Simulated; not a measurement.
# LaGe (Cmcm): a single-point run

Aim: a sound single-point run of LaGe (Cmcm). The structure is shown as the input types it.

Method: DFT PBE, scalar-relativistic, plane waves, PAW.

1 further run of the same task is left out (it didn't finish).

## Step 1: Starting point

It takes space group Cmcm (No. 63, orthorhombic). Conventional cell: a = 4.587 Å, b = 13.898 Å, c = 6.781 Å, α = 90.00°, β = 90.00°, γ = 90.00°. La (site symmetry m2m) has 8 Ge at 3.17 to 3.34 Å and 5 La at 3.63 to 3.90 Å as nearest neighbours. Around La (site symmetry m2m) lie 6 Ge at 3.18 to 3.19 Å. Ge (site symmetry m) is surrounded by 2 Ge at 2.65 to 2.85 Å.

Coordinates:

```cif
data_structure
_symmetry_space_group_name_H-M 'Cmcm'
_symmetry_Int_Tables_number 63
_cell_length_a 4.5874
_cell_length_b 13.8976
_cell_length_c 6.7806
_cell_angle_alpha 90.000
_cell_angle_beta 90.000
_cell_angle_gamma 90.000
_cell_volume 432.29
loop_
_atom_site_label
_atom_site_type_symbol
_atom_site_symmetry_multiplicity
_atom_site_Wyckoff_symbol
_atom_site_fract_x
_atom_site_fract_y
_atom_site_fract_z
_atom_site_occupancy
La1 La 4 c 0.50000 0.54702 0.75000 1
La2 La 4 c 0.50000 0.72573 0.25000 1
Ge1 Ge 8 f 0.50000 0.90106 0.55456 1
```

## Step 2: The run

Input file input.yaml:

```yaml
crystal:
  lattice:
    - [2.2937089009, -6.9488191414, 0.0]
    - [2.2937089009, 6.9488191414, 0.0]
    - [0.0, 0.0, 6.780576957]
  atoms:
    - { symbol: La, position: [0.9529807071, 0.0470192929, 0.75] }
    - { symbol: La, position: [0.0470192929, 0.9529807071, 0.25] }
    - { symbol: La, position: [0.7742701269, 0.2257298731, 0.25] }
    - { symbol: La, position: [0.2257298731, 0.7742701269, 0.75] }
    - { symbol: Ge, position: [0.5989352571, 0.4010647429, 0.554559304] }
    - { symbol: Ge, position: [0.4010647429, 0.5989352571, 0.054559304] }
    - { symbol: Ge, position: [0.4010647429, 0.5989352571, 0.445440696] }
    - { symbol: Ge, position: [0.5989352571, 0.4010647429, 0.945440696] }
basis:
  ecutwfc: "80 eV"
  ecutrho_ratio: 4
kpoints:
  mp_grid: { grid: [8, 8, 4] }
hamiltonian:
  xc: pbe
scf:
  occupations: { method: gaussian, width: 0.05 }
  max_iter: 75
output:
  forces: true
  stress: true
```

Launch:

```console
$ dft run input.yaml --threads 4 --pin off --max-ram 8192MiB --backend cpu --events-out ev --progress --plain --runs-dir out
```

Q: Will this input give a usable result? If not, why, and what should change?

The program finished normally, with warnings (cutoff below recommended). It gives a pressure of -68 GPa and a largest force of 7.5 eV/Å, which is large.

In the input, basis.ecutwfc is 80 eV. The cutoff lies far under what these potentials need. The potentials' recommended cutoff is 420 eV.

Run again and compare: set basis.ecutwfc to 420.

Of two timed runs behind this (inputs of 8 atoms), the shorter took 2.7 s of wall time and the longer 62 s, on 4 threads of Intel Xeon Platinum 8488C (Sapphire Rapids). Among them: PBE single point, 62 s. The hosts were shared, and the program was a development build.
